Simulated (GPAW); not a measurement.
# Rh (P6_3/mmc) in GPAW: notebook

Runs on Rh. Level: LDA. Tasks: band structure, equation of state.

All numbers are computed with GPAW 26.7.0; they aren't measurements. Logs are shortened: lines on timing, memory, paths and dates and some standing lists are left out, and cuts for length are marked. The log counts tension as positive stress, the text compression.

### 1 The crystal as given

The structure is hexagonal, space group P6_3/mmc (No. 194). Conventional cell: a = 2.731 Å, b = 2.731 Å, c = 4.428 Å, α = 90.00°, β = 90.00°, γ = 120.00°. Rh (site symmetry -6m2) has 12 Rh at 2.72 to 2.73 Å as nearest neighbours.

This isn't the form of Rh at room conditions, which is fcc.

### 2 Band structure, LDA

run.py

```python
from ase import Atoms
from ase.dft.bandgap import bandgap
from ase.io import write
from ase.units import GPa
from gpaw import GPAW, PW

atoms = Atoms(['Rh', 'Rh'],
              cell=[[2.7309790422, 0.0, 0.0],
                    [-1.3654895211, 2.3650972278, 0.0],
                    [0.0, 0.0, 4.428489]],
              scaled_positions=[[0.3333333333, 0.6666666667, 0.25],
                                [0.6666666667, 0.3333333333, 0.75]],
              pbc=True)

calc = GPAW(mode=PW(600),
            xc='LDA',
            kpts={'size': (9, 9, 5), 'gamma': True},
            occupations={'name': 'fermi-dirac', 'width': 0.05},
            nbands=28,
            convergence={'density': 1e-05, 'energy': 1e-05},
            maxiter=150,
            txt='gpaw.txt')
atoms.calc = calc
energy = atoms.get_potential_energy()
forces = atoms.get_forces()
stress = atoms.get_stress()
calc.write('gs.gpw')
write('result.traj', atoms)
print(f'Energy: {energy:.6f} eV')
print('Forces (eV/A):')
print(forces.round(4))
print('Stress (GPa):', (stress / GPa).round(3))
print('Fermi level:', round(calc.get_fermi_level(), 4), 'eV')
print(f'Gap: {bandgap(calc)[0]:.4f} eV, direct: {bandgap(calc, direct=True)[0]:.4f} eV')

path = atoms.cell.bandpath('GMKGALHA,LM,KH', npoints=80, eps=1e-4)
bs_calc = calc.fixed_density(kpts=path, symmetry='off', nbands=39,
                             convergence={'bands': 'CBM+6.0', 'eigenstates': 1e-6}, txt='bands.txt')
bs = bs_calc.band_structure()
bs.write('bs.json')
print(f'Gap on the path: {bandgap(bs_calc)[0]:.4f} eV')
```

Potentials or basis: the program's PAW data sets (release 1.2.1) made for this functional, pw.

Run with:

```bash
$ OMP_NUM_THREADS=1 python run.py
```

gpaw.txt:

```text
__  _  _
 | _ |_)|_||  |
 |__||  | ||/\| - 26.7.0

Input parameters:
  mode=PW(ecut=600.0),
  convergence={'density': 1e-05, 'energy': 1e-05},
  kpts=MonkhorstPack(size=(9, 9, 5), gamma=True),
  maxiter=150,
  nbands=28,
  occupations=Occupations(name='fermi-dirac', width=0.05),
  xc=XC(name='LDA')

Diagonalizing LCAO Hamiltonian
Converting LCAO to pw mode

          Rh

        Rh

Atoms  # Å, Bohr magnetons
|   | symbol |         x |        y |        z |    initial magnetic moments |
|---|--------|-----------|----------|----------|-----------------------------|
| 0 |     Rh | -0.000000 | 1.576731 | 1.107122 | ( 0.0000,  0.0000,  0.0000) |
| 1 |     Rh |  1.365490 | 0.788366 | 3.321367 | ( 0.0000,  0.0000,  0.0000) |

Unit cell  # Å
| periodic |         x |        y |        z |  lengths |     angles |
|----------|-----------|----------|----------|----------|------------|
|      yes |  2.730979 | 0.000000 | 0.000000 | 2.730979 |  90.000000 |
|      yes | -1.365490 | 2.365097 | 0.000000 | 2.730979 |  90.000000 |
|      yes |  0.000000 | 0.000000 | 4.428489 | 4.428489 | 120.000000 |

Number of symmetries: 12
Symmetry operations  # r_c * U_cc + t_c -> r_c
|    | kind |            matrix            |
|----|------|------------------------------|
|  0 |  σ   |  1, 1, 0,  0,-1, 0,  0, 0, 1 |
|  1 |  S6  |  1, 1, 0, -1, 0, 0,  0, 0,-1 |
|  2 |  E   |  1, 0, 0,  0, 1, 0,  0, 0, 1 |
|  3 |  C2  |  1, 0, 0, -1,-1, 0,  0, 0,-1 |
|  4 |  C2  |  0, 1, 0,  1, 0, 0,  0, 0,-1 |
|  5 |  C3  |  0, 1, 0, -1,-1, 0,  0, 0, 1 |
|  6 |  S6  |  0,-1, 0,  1, 1, 0,  0, 0,-1 |
|  7 |  σ   |  0,-1, 0, -1, 0, 0,  0, 0, 1 |
|  8 |  σ   | -1, 0, 0,  1, 1, 0,  0, 0, 1 |
|  9 |  i   | -1, 0, 0,  0,-1, 0,  0, 0,-1 |
| 10 |  C3  | -1,-1, 0,  1, 0, 0,  0, 0, 1 |
| 11 |  C2  | -1,-1, 0,  0, 1, 0,  0, 0,-1 |

BZ-sampling:
  Number of BZ points: 405
  Number of IBZ points: 50

  Monkhorst-Pack size: [9, 9, 5]
  Monkhorst-Pack shift: [0, 0, 0]

K-points  # in reciprocal-cell coordinates
|     |                                coordinates |     weight |
|-----|--------------------------------------------|------------|
|   0 | (  0.00000000,   0.00000000,   0.00000000) | 0.00246914 |
|   1 | (  0.00000000,   0.00000000,   0.20000000) | 0.00493827 |
|   2 | (  0.00000000,   0.00000000,   0.40000000) | 0.00493827 |
|   3 | (  0.11111111,   0.00000000,  -0.40000000) | 0.01481481 |
|   4 | (  0.11111111,   0.00000000,  -0.20000000) | 0.01481481 |
|   5 | (  0.11111111,   0.00000000,   0.00000000) | 0.01481481 |
|   6 | (  0.11111111,   0.00000000,   0.20000000) | 0.01481481 |
|   7 | (  0.11111111,   0.00000000,   0.40000000) | 0.01481481 |
|   8 | (  0.22222222,  -0.11111111,   0.00000000) | 0.01481481 |
|   9 | (  0.22222222,  -0.11111111,   0.20000000) | 0.02962963 |
| ... |                                            |            |
|  49 | (  0.44444444,   0.44444444,   0.40000000) | 0.02962963 |

Plane wave coefficients: 989
Cutoff: 600.0 eV

Spin-components: 1 (collinear spins)
Bands:           28
Projectors:      12
Spin-degeneracy: 2
Datatype:        complex128

Parallelization:
  kpt:    1
  domain: 1
  band:   1

Density:
  Valence electrons: 30.0
  Components: 1
  Grid points: [16 16 27]
  Charge: 0.0  # |e|

Potential:
  Grid points: [16 16 27]

species:
  Rh:
    name:    Rhodium
    Z:       45.0
    valence: 15
    core:    30
    charge:  0.0  # [|e|]
    compensation charges:
      type: gauss
      rc: 0.38  # [Å]
      lmax: 2
    cutoffs:
      filter: 2.48  # [Å]
      core: 2.35  # [Å]
    projectors
    | kind |    occ | energy [eV] | rcut [Å] |
    |------|--------|-------------|----------|
    |   5s |  1.000 |      -4.582 |    1.270 |
    |   4p |  6.000 |     -50.540 |    1.381 |
    |   5p |  0.000 |      -0.969 |    1.381 |
    |   4d |  8.000 |      -6.147 |    1.244 |
    |    s |        |      22.630 |    1.270 |
    |    d |        |      21.064 |    1.244 |

    Using partial waves for Rh as LCAO basis

Reference energy: -260018.260467  # eV

eigensolver:
  PPCG
  Converge bands: occupied
  niter=2

density mixing:
  MSR1-Mixer
  Pratt-step length: 0.05
  Maximum mixing coefficient: 0.75
  Old densities: 10
  SVD Regularization: 0.005
  Good broyden scale: 1.0
  Trust region scale: 1.0
  Backstep threshold: 4.0
  History deletion threshold: 6.0
  Fourier metric: weight=20.0, sigma=0.015

occupation numbers:
  Fermi-Dirac:
    width: 0.0500  # eV

poisson solver:
  ecut: 4800.0  # eV

xc functional:
  name: None

convergence criteria:
- Maximum integral of absolute [dens]ity change: 1e-05 electrons / valence electron
- Maximum [total energy] change in last 3 cyles: 1e-05 eV / valence electron
- Maximum integral of absolute [eigenst]ate change: 4e-08 eV^2 / valence electron
maximum number of iterations: 150

SCF iterations
|iter     | |      energy | eigst |  dens |
|---------|-|-------------|-------|-------|
|iter:   1| |  -18.709778 | +0.14 |       |
|iter:   2| |  -18.395520 | -2.51 | -1.08 |
|iter:   3| |  -17.349271 | -1.77 | -1.14 |
|iter:   4| |  -17.334805 | -3.75 | -2.25 |
|iter:   5| |  -17.329352 | -3.82 | -2.51 |
|iter:   6| |  -17.329370 | -6.35 | -3.66 |
|iter:   7| |  -17.329374c| -6.91 | -3.92 |
|iter:   8| |  -17.329375c| -8.46c| -4.54 |
|iter:   9| |  -17.329375c| -8.02c| -4.99 |
|iter:  10| |  -17.329375c| -8.71c| -5.43c|

Converged in 10 steps
Energy contributions relative to reference atoms: (reference = -260018.260467)

Energy contributions:
  Kinetic:         -15.541395
  Coulomb:           9.489935
  Zero:             -0.302154
  External:          0.000000
  Xc:              -10.962684
  Entropy:          -0.026153
  Spinorbit:         0.000000
  ----------------------------
  Free energy:     -17.342451
  Extrapolated:    -17.329375

dipole moment: (0.000000, 0.000001, 0.000001)  # |e|*Ang

Fermi level: 10.884
Eigenvalues  # (at kpt = [0.000, 0.000, 0.000])
| band index |      eig [eV] | occ [0-2] |
|------------|---------------|-----------|
|          0 |       -36.031 |     2.000 |
|        ... |               |           |
|          7 |         5.006 |     2.000 |
|          8 |         7.944 |     2.000 |
|          9 |         8.051 |     2.000 |
|         10 |         8.051 |     2.000 |
|         11 |         8.538 |     2.000 |
|         12 |         8.538 |     2.000 |
[... 8 lines left out ...]
|         21 |        29.815 |     0.000 |
|         22 |        33.911 |     0.000 |
|        ... |               |           |
|         27 |        36.341 |     0.000 |

No gap
No difference between direct/indirect transitions

Forces  # eV/Ang
|        x |       y |        z |
|----------|---------|----------|
| -0.00000 | 0.00000 | -0.00002 |  # Rh   0
|  0.00000 | 0.00000 |  0.00002 |  # Rh   1

Stress tensor  # eV/Ang^3
|         x |         y |         z |
|-----------|-----------|-----------|
|  0.110984 | -0.000000 |  0.000000 |
| -0.000000 |  0.110984 | -0.000000 |
|  0.000000 | -0.000000 |  0.114225 |

# Writing to gs.gpw (mode='')
```

It took 75 s on 1 thread of Arm Neoverse N1, shared host; peak memory 0.24 GiB.

Results:

```
Free energy             : -17.3425 eV
Pressure                : -18.0 GPa
Band gap along the path : none (metal or under the smearing width)
```

Levels at the corners of the path, in eV from the Fermi level:
```tsv
point	band 11	band 12	band 13	band 14	band 15	band 16	band 17	band 18
Γ	-2.83	-2.35	-2.35	-1.77	-1.77	0.16	0.16	0.73
M	-2.54	-2.11	-2.00	0.45	0.61	0.73	2.93	4.93
K	-3.08	-3.08	-1.68	-0.07	-0.07	0.18	6.12	6.32
Γ	-2.83	-2.35	-2.35	-1.77	-1.77	0.16	0.16	0.73
A	-2.93	-2.93	-2.93	-2.93	-0.39	-0.39	-0.39	-0.39
L	-1.55	-1.55	-0.26	-0.26	0.62	0.62	2.60	2.60
H	-2.93	-2.93	-1.73	-1.73	0.22	0.22	7.29	7.29
A	-2.93	-2.93	-2.93	-2.93	-0.39	-0.39	-0.39	-0.39
L	-1.55	-1.55	-0.26	-0.26	0.62	0.62	2.60	2.60
M	-2.54	-2.11	-2.00	0.45	0.61	0.73	2.93	4.93
K	-3.08	-3.08	-1.68	-0.07	-0.07	0.18	6.12	6.32
H	-2.93	-2.93	-1.73	-1.73	0.22	0.22	7.29	7.29
```

### 3 Equation of state, LDA

run.py

```python
from ase import Atoms
from ase.eos import EquationOfState
from ase.io import Trajectory
from ase.units import GPa
from gpaw import GPAW, PW

atoms = Atoms(['Rh', 'Rh'],
              cell=[[2.7309790422, 0.0, 0.0],
                    [-1.3654895211, 2.3650972278, 0.0],
                    [0.0, 0.0, 4.428489]],
              scaled_positions=[[0.3333333333, 0.6666666667, 0.25],
                                [0.6666666667, 0.3333333333, 0.75]],
              pbc=True)

traj = Trajectory('eos.traj', 'w')
volumes, energies = [], []
for x in [0.94, 0.96, 0.98, 1.0, 1.02, 1.04, 1.06]:
    a = atoms.copy()
    a.set_cell(atoms.cell * x**(1 / 3), scale_atoms=True)
    calc = GPAW(mode=PW(600),
                xc='LDA',
                kpts={'size': (9, 9, 5), 'gamma': True},
                occupations={'name': 'fermi-dirac', 'width': 0.05},
                nbands=28,
                convergence={'density': 1e-05, 'energy': 1e-05},
                maxiter=150,
                txt=f'eos-{x:.2f}.txt')
    a.calc = calc
    energies.append(a.get_potential_energy(force_consistent=True))
    volumes.append(a.get_volume())
    p = -a.get_stress()[:3].mean() / GPa
    calc.write(f'eos-{x:.2f}.gpw')
    traj.write(a)
    print(f'{x:.2f} {volumes[-1]:10.4f} A^3 {energies[-1]:14.6f} eV {p:9.3f} GPa', flush=True)

v0, e0, B = EquationOfState(volumes, energies, eos='birchmurnaghan').fit()
print(f'V0 = {v0:.4f} A^3, E0 = {e0:.6f} eV, B0 = {B / GPa:.2f} GPa')
```

Potentials or basis: the program's PAW data sets (release 1.2.1) made for this functional, pw.

Run with:

```bash
$ OMP_NUM_THREADS=1 python run.py
```

Run time: 4 min. Hardware: 1 thread of Arm Neoverse N1, shared host; peak memory 0.25 GiB.

The run converged. Its results:

| Property | Result |
| --- | --- |
| Equilibrium volume | 13.35 Å³/atom (rough: see the caveat) |
| Bulk modulus at fixed shape and positions | 310 GPa (rough) |

Energy against volume, from the lowest point:
```csv
volume (Å³/atom),energy (meV/atom)
13.444,0.00
13.730,9.38
14.016,28.68
14.302,56.68
14.588,92.27
14.874,134.49
15.160,182.47
```

Caveat: the minimum lies near or beyond the end of the volumes run; the cell was scaled at fixed shape and fractional positions, which overstates the stiffness of a crystal with free parameters, most of all of layers and chains.
